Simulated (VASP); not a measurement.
# Cu2O (P1) in VASP: single point with r2SCAN

Aim: the single point of Cu2O with r2SCAN.

Program: VASP 6.6.1. These are calculated values, not measurements. Logs are shortened: lines on timing, memory, paths and dates and some standing lists are left out, and cuts for length are marked.

**1. The cell of the first run**

The typed cell holds 24 atoms: a = 4.246 Å, b = 8.492 Å, c = 8.492 Å, α = 90.00°, β = 90.00°, γ = 90.00°.

**2. Single point, r2SCAN**

POSCAR reads:

```
Cu2O
1.0
    4.2460804635      0.0000000000      0.0000000000
    0.0000000000      8.4921609271      0.0000000000
    0.0000000000      0.0000000000      8.4921609271
Cu O
16 8
Direct
    0.2550001135      0.1341817483      0.1192380842
    0.2529240812      0.3805290582      0.3850189637
    0.7674927567      0.3640628135      0.1213487367
    0.7425999171      0.1177071429      0.3735649886
    0.2118047474      0.1247776637      0.6343576207
    0.2776810308      0.3821937700      0.8770070497
    0.7379935512      0.3748230901      0.6234142341
    0.7510027253      0.1295365231      0.8798092811
    0.2612496418      0.6141974987      0.1372271451
    0.2602256386      0.8827949758      0.3739965631
    0.7488819459      0.8715092735      0.1153443756
    0.7193431745      0.6160855929      0.3693262559
    0.2668990872      0.6280673489      0.6195988330
    0.2535507768      0.8763809428      0.8738733361
    0.7374603536      0.8860021689      0.6217452831
    0.7522149021      0.6170938169      0.8755684288
    0.0054603299      0.0038740434      0.0042838331
    0.5174770047      0.2434436909      0.2445704948
   -0.0036395919      0.0006245760      0.4996615157
    0.4883115188      0.2470851669      0.7412423121
    0.0107138808      0.4970045947      0.0052543752
    0.5038321856      0.7540160926      0.2446908411
   -0.0152003714      0.5034687916      0.5065762457
    0.5076441717      0.7507073941      0.7519744450
```

INCAR.step1 reads:

```
ALGO = Normal ; EDIFF = 1E-5
ENCUT = 580 ; GGA = PE
GGA_COMPAT = False ; ISMEAR = -1
LASPH = True ; LCHARG = False
LREAL = False ; LWAVE = True
NBANDS = 130 ; NELM = 120
PREC = Accurate ; SIGMA = 0.052
```

INCAR.step2 reads:

```
ALGO = Normal ; EDIFF = 1E-6
ENCUT = 580 ; GGA_COMPAT = False
ISIF = 2 ; ISMEAR = -1
ISTART = 1 ; LASPH = True
LCHARG = False ; LMIXTAU = True
LREAL = False ; LWAVE = False
METAGGA = R2SCAN ; NBANDS = 130
NELM = 120 ; PREC = Accurate
SIGMA = 0.052
```

KPOINTS reads:

```
k-points
0
Gamma
  4 2 2
```

Potentials or basis: VASP PAW PBE potentials, release 64 (Cu, O).

Launch:

```sh
> cat potpaw_PBE.64/Cu/POTCAR potpaw_PBE.64/O/POTCAR > POTCAR
> cp INCAR.step1 INCAR
> mpirun -np 1 vasp_std > vasp.out
> cp INCAR.step2 INCAR
> mpirun -np 1 vasp_std > vasp.out
```

OUTCAR:

```text
EDIFF = 1E-6
   ENCUT = 580
   ISIF = 2
   ISMEAR = -1
   ISTART = 1
   LASPH = True
   LREAL = False
   METAGGA = R2SCAN
   NELM = 120
   PREC = Accurate

 ion  position               nearest neighbor table
   1  0.255  0.134  0.119-  18 1.80  17 1.82
   2  0.253  0.381  0.385-  23 1.86  18 2.01
   3  0.767  0.364  0.121-  18 1.81  21 1.82
   4  0.743  0.118  0.374-  18 1.80  19 1.82
   5  0.212  0.125  0.634-  19 1.80  20 1.81
   6  0.278  0.382  0.877-  21 1.85  20 1.86
   7  0.738  0.375  0.623-  23 1.81  20 1.82
   8  0.751  0.130  0.880-  17 1.85  20 1.90
   9  0.261  0.614  0.137-  22 1.82  21 1.84  12 2.77
  10  0.260  0.883  0.374-  19 1.84  22 1.86
  11  0.749  0.872  0.115-  22 1.81  17 1.83
  12  0.719  0.616  0.369-  22 1.82  23 1.88   9 2.77
  13  0.267  0.628  0.620-  24 1.84  23 1.86
  14  0.254  0.876  0.874-  24 1.84  17 1.87
  15  0.737  0.886  0.622-  19 1.80  24 1.87
  16  0.752  0.617  0.876-  21 1.86  24 1.86
  17  0.005  0.004  0.004-   1 1.82  11 1.83   8 1.85  14 1.87
  18  0.517  0.243  0.245-   1 1.80   4 1.80   3 1.81   2 2.01
  19  0.996  0.001  0.500-  15 1.80   5 1.80   4 1.82  10 1.84
  20  0.488  0.247  0.741-   5 1.81   7 1.82   6 1.86   8 1.90
  21  0.011  0.497  0.005-   3 1.82   9 1.84   6 1.85  16 1.86
  22  0.504  0.754  0.245-  11 1.81   9 1.82  12 1.82  10 1.86
  23  0.985  0.503  0.507-   7 1.81   2 1.86  13 1.86  12 1.88
  24  0.508  0.751  0.752-  14 1.84  13 1.84  16 1.86  15 1.87

  LATTYP: Found a simple tetragonal cell.
 ALAT       =     8.4921609271
 C/A-ratio  =     0.5000000000

  Lattice vectors:

 A1 = (   0.0000000000,   8.4921609271,   0.0000000000)
 A2 = (   0.0000000000,   0.0000000000,   8.4921609271)
 A3 = (   4.2460804635,   0.0000000000,   0.0000000000)

Analysis of symmetry for initial positions (statically):
=====================================================================
 Subroutine PRICEL returns:
 Original cell was already a primitive cell.

 Routine SETGRP: Setting up the symmetry group for a
 simple tetragonal supercell.

 Subroutine GETGRP returns: Found  1 space group operations
 (whereof  1 operations were pure point group operations)
 out of a pool of 16 trial point group operations.

The static configuration has the point symmetry C_1 .

Analysis of symmetry for dynamics (positions and initial velocities):
=====================================================================
 Subroutine PRICEL returns:
 Original cell was already a primitive cell.

 Routine SETGRP: Setting up the symmetry group for a
 simple tetragonal supercell.

 Subroutine GETGRP returns: Found  1 space group operations
 (whereof  1 operations were pure point group operations)
 out of a pool of 16 trial point group operations.

The dynamic configuration has the point symmetry C_1 .

 Subroutine INISYM returns: Found  1 space group operations
 (whereof  1 operations are pure point group operations),
 and found     1 'primitive' translations

----------------------------------------------------------------------------------------

                                     Primitive cell

  volume of cell :     306.2137

  direct lattice vectors                    reciprocal lattice vectors
     4.246080464  0.000000000  0.000000000     0.235511317  0.000000000  0.000000000
     0.000000000  8.492160927  0.000000000     0.000000000  0.117755658  0.000000000
     0.000000000  0.000000000  8.492160927     0.000000000  0.000000000  0.117755658

  length of vectors
     4.246080464  8.492160927  8.492160927     0.235511317  0.117755658  0.117755658

  position of ions in fractional coordinates (direct lattice)
     0.255000114  0.134181748  0.119238084
     0.252924081  0.380529058  0.385018964
     0.767492757  0.364062813  0.121348737
     0.742599917  0.117707143  0.373564989
     0.211804747  0.124777664  0.634357621
     0.277681031  0.382193770  0.877007050
[... 16 lines left out ...]
     0.984799629  0.503468792  0.506576246
     0.507644172  0.750707394  0.751974445

  ion indices of the primitive-cell ions
   primitive index   ion index
                 1           1
                 2           2
                 3           3
                 4           4
                 5           5
                 6           6
[... 16 lines left out ...]
                23          23
                24          24

----------------------------------------------------------------------------------------

 KPOINTS: k-points

Automatic generation of k-mesh.
 Grid dimensions read from file:
 generate k-points for:    4    2    2

 Generating k-lattice:

  Cartesian coordinates                     Fractional coordinates (reciprocal lattice)
     0.058877829  0.000000000  0.000000000     0.250000000  0.000000000  0.000000000
     0.000000000  0.058877829  0.000000000     0.000000000  0.500000000  0.000000000
     0.000000000  0.000000000  0.058877829     0.000000000  0.000000000  0.500000000

  Length of vectors
     0.058877829  0.058877829  0.058877829

  Shift w.r.t. Gamma in fractional coordinates (k-lattice)
     0.000000000  0.000000000  0.000000000

 Subroutine IBZKPT returns following result:
 ===========================================

 Found     12 irreducible k-points:

 Following reciprocal coordinates:
            Coordinates               Weight
  0.000000  0.000000  0.000000      1.000000
  0.250000  0.000000  0.000000      2.000000
  0.500000  0.000000  0.000000      1.000000
  0.000000  0.500000  0.000000      1.000000
  0.000000  0.000000  0.500000      1.000000
  0.250000  0.500000  0.000000      2.000000
  0.250000  0.000000  0.500000      2.000000
  0.500000  0.500000  0.000000      1.000000
  0.500000  0.000000  0.500000      1.000000
  0.000000  0.500000  0.500000      1.000000
  0.250000  0.500000  0.500000      2.000000
  0.500000  0.500000  0.500000      1.000000
   k-points           NKPTS =     12   k-points in BZ     NKDIM =     12   number of bands    NBANDS=    130
   number of dos      NEDOS =    301   number of ions     NIONS =     24
   total plane-waves  NPLWV = 176400
   dimension x,y,z NGX =    36 NGY =   70 NGZ =   70
   dimension x,y,z NGXF=    72 NGYF=  140 NGZF=  140
   ions per type =              16   8
   NGX,Y,Z   is equivalent  to a cutoff of  14.10, 13.70, 13.70 a.u.
   NGXF,Y,Z  is equivalent  to a cutoff of  28.19, 27.41, 27.41 a.u.
 SYSTEM =  unknown system
   PREC   = accura    normal or accurate (medium, high low for compatibility)
   ISTART =      1    job   : 0-new  1-cont  2-samecut
   ICHARG =      0    charge: 1-file 2-atom 10-const
   ISPIN  =      1    spin polarized calculation?
   LNONCOLLINEAR =      F non collinear calculations
   LSORBIT =      F    spin-orbit coupling
   LASPH  =      T    aspherical Exc in radial PAW
   ENCUT  =  580.0 eV  42.63 Ry    6.53 a.u.   8.34 16.68 16.68*2*pi/ulx,y,z
   NELM   =    120;   NELMIN=  2; NELMDL=  0     # of ELM steps
   EDIFF  = 0.1E-05   stopping-criterion for ELM
   LREAL  =      F    real-space projection
   EDIFFG = 0.1E-04   stopping-criterion for IOM
   NSW    =      0    number of steps for IOM
   IBRION =     -1    ionic relax: 0-MD 1-quasi-New 2-CG
   NFREE  =      0    steps in history (QN), initial steepest desc. (CG)
   ISIF   =      2    stress and relaxation
   ISYM   =      2    0-nonsym 1-usesym 2-fastsym
   POTIM  = 0.5000    time-step for ionic-motion
   TEBEG  =    0.0;   TEEND  =   0.0 temperature during run
   PSTRESS=    0.0 pullay stress
   NELECT =     224.0000    total number of electrons
   NUPDOWN=      -1.0000    fix difference up-down
   EMIN   =  10.00;   EMAX   =-10.00  energy-range for DOS
   EFERMI =   0.00;   METHOD = LEGACY
   ISMEAR =    -1;   SIGMA  =   0.05  broadening in eV -4-tet -1-fermi 0-gaus
   EFERMI_NEDOS =   21; number of points for ismear=-14 and -15
   IALGO  =     38    algorithm
   IMIX   =      4    mixing-type and parameters
     AMIX     =   0.40;   BMIX     =  1.00
     AMIX_MAG =   1.60;   BMIX_MAG =  1.00
  volume/ion in A,a.u.               =      12.76        86.10
  Fermi-wavevector in a.u.,A,eV,Ry     =   1.475081  2.787499 29.604438  2.175865
  Thomas-Fermi vector in A             =   2.589774
   LORBIT       =      0    0 simple, 1 ext, 2 COOP (PROOUT), +10 PAW based schemes
   METAGGA = R2SCAN    functional components
   LHFCALC =     F    Hartree Fock is set to
   AEXX    =    0.0000 exact exchange contribution
   IVDW    =     0    specifies the selected vdW correction
   LEPSILON=     F    determine dielectric tensor
   LRPA    =     F    only Hartree local field effects (RPA)
 non-spin polarized calculation
  energy-cutoff  :      580.00
  volume of cell :      306.21
 maximum number of plane-waves:      9784
 NGX is ok and might be reduce to    36
   NGX = 17   NGY = 33   NGZ = 33

 number of electron     224.0000011 magnetization

 Free energy of the ion-electron system (eV)
  ---------------------------------------------------
  ext. energy  EPLUGINS =         0.00000000
  ---------------------------------------------------
  free energy    TOTEN  =      -232.36781009 eV

  energy without entropy =     -232.36764462  energy(sigma->0) =     -232.36772735

 E-fermi :   5.0986     XC(G=0): -11.6907

 val. band max:        4.6947805084   @ k =   0.0000   0.0000   0.0000
 cond. band min:       5.4370674654   @ k =   0.0000   0.0000   0.0000
 fundamental gap:      0.7422869570
 Fermi energy:         5.0985560247

 k-point     1 :       0.0000    0.0000    0.0000
  band No.  band energies     occupation
      1     -16.7144      2.00000
      2     -16.4664      2.00000
      3     -16.3452      2.00000
      4     -16.2632      2.00000
      5     -16.2535      2.00000
      6     -16.1870      2.00000
[... 116 lines left out ...]
    123       8.8655      0.00000
    124       9.1404      0.00000

 k-point     2 :       0.2500    0.0000    0.0000
  band No.  band energies     occupation
      1     -16.6440      2.00000
      2     -16.4685      2.00000
      3     -16.3642      2.00000
      4     -16.2996      2.00000
      5     -16.2184      2.00000
      6     -16.1719      2.00000
[... 1386 lines left out ...]
    123       8.1590      0.00000
    124       8.2432      0.00000
 [bands above 124 left out]

------------------------ aborting loop because EDIFF is reached ----------------------------------------

  FORCE on cell =-STRESS in cart. coord.  units (eV):
  Direction    XX          YY          ZZ          XY          YZ          ZX
  --------------------------------------------------------------------------------------
  -------------------------------------------------------------------------------------
  Total        2.7450598      2.7203833      2.3582461      4.2524953     -1.1791996      0.8440439
  in kB       14.3627549     14.2336418     12.3388607     22.2499874     -6.1698310      4.4162229
  external PRESSURE =      13.6450858 kB  Pullay stress =       0.0000000 kB

 VOLUME and BASIS-vectors are now :
 -----------------------------------------------------------------------------
  energy-cutoff  :      580.00
  volume of cell :      306.21
      direct lattice vectors                 reciprocal lattice vectors
     4.246080464  0.000000000  0.000000000     0.235511317  0.000000000  0.000000000
     0.000000000  8.492160927  0.000000000     0.000000000  0.117755658  0.000000000
     0.000000000  0.000000000  8.492160927     0.000000000  0.000000000  0.117755658

 POSITION                                       TOTAL-FORCE (eV/Angst)
 -----------------------------------------------------------------------------------
      1.08275      1.13949      1.01259        -0.108192     -0.317790     -0.057370
      1.07394      3.23151      3.26964         0.584042     -0.574816     -0.766419
      3.25884      3.09168      1.03051         0.053187      0.175740     -0.023123
      3.15314      0.99959      3.17237         0.133946      0.030811      0.016114
      0.89934      1.05963      5.38707         0.277278      0.142248     -0.035812
      1.17906      3.24565      7.44769        -0.127752     -0.185696     -0.086087
[... 16 lines left out ...]
      4.18154      4.27554      4.30193         0.259574      0.444050     -0.495519
      2.15550      6.37513      6.38589         0.264990      0.071888     -0.192116
 -----------------------------------------------------------------------------------
    total drift:                               -0.029352      0.008615      0.000028

  FREE ENERGIE OF THE ION-ELECTRON SYSTEM (eV)
  ---------------------------------------------------
  free  energy   TOTEN  =      -232.3678100871 eV

  energy  without entropy=     -232.3676446226  energy(sigma->0) =     -232.36772735
```

It took 1.6 h on 1 thread of Oxide Virtual Turin-like, shared host; peak memory 0.66 GiB.

What came out:

- Free energy: -232.3678 eV
- Pressure: 1.4 GPa
- Largest force: 1.763 eV/Å
- Band gap on the k mesh: 0.74 eV

Forces in eV/Å, atoms in the order of the input:
```
Cu  -0.108 -0.318 -0.057
Cu   0.584 -0.575 -0.766
Cu   0.053  0.176 -0.023
Cu   0.134  0.031  0.016
Cu   0.277  0.142 -0.036
Cu  -0.128 -0.186 -0.086
Cu  -0.075 -0.028  0.037
Cu  -0.341  0.176 -0.447
Cu  -0.263 -0.011 -0.326
Cu   0.139 -0.246 -0.089
Cu   0.200  0.185 -0.011
Cu   0.568 -0.243  0.535
Cu  -0.312 -0.154 -0.009
Cu  -0.197  0.238  0.259
Cu  -0.468 -0.770  0.644
Cu   0.026  0.182  0.024
O    0.004 -0.299 -0.647
O   -0.897  1.050  1.097
O    0.079 -0.148 -0.470
O    0.391 -0.045  1.014
O    0.163  0.186 -0.335
O   -0.354  0.139  0.365
O    0.260  0.444 -0.496
O    0.265  0.072 -0.192
```

Stress tensor (GPa, compression positive):
```
 1.44  2.22  0.44
 2.22  1.42 -0.62
 0.44 -0.62  1.23
```

Levels at points of the mesh, in eV from the valence-band top:
| k point | band 109 | band 110 | band 111 | band 112 | band 113 | band 114 | band 115 | band 116 |
| --- | --- | --- | --- | --- | --- | --- | --- | --- |
| (0.00, 0.00, 0.00) | -0.28 | -0.02 | -0.01 | 0.00 | 0.74 | 1.48 | 1.50 | 2.01 |
| (0.50, 0.00, 0.00) | -0.58 | -0.57 | -0.40 | -0.34 | 2.02 | 2.14 | 2.22 | 2.31 |
| (0.00, 0.50, 0.00) | -0.22 | -0.18 | -0.12 | -0.10 | 1.23 | 1.34 | 2.24 | 2.34 |
| (0.00, 0.00, 0.50) | -0.21 | -0.18 | -0.11 | -0.09 | 1.25 | 1.31 | 2.28 | 2.33 |
| (0.50, 0.50, 0.00) | -0.59 | -0.53 | -0.50 | -0.45 | 1.95 | 2.16 | 2.41 | 2.50 |
| (0.50, 0.00, 0.50) | -0.59 | -0.52 | -0.49 | -0.46 | 2.06 | 2.09 | 2.40 | 2.44 |
| (0.00, 0.50, 0.50) | -0.30 | -0.29 | -0.26 | -0.22 | 1.57 | 1.68 | 1.75 | 1.77 |
| (0.50, 0.50, 0.50) | -0.64 | -0.57 | -0.55 | -0.50 | 2.45 | 2.58 | 2.59 | 2.63 |

Caveat: semilocal functionals underestimate gaps, and a narrow one can read as zero; the PAW data sets were made with another functional, which shifts forces and pressure a little.
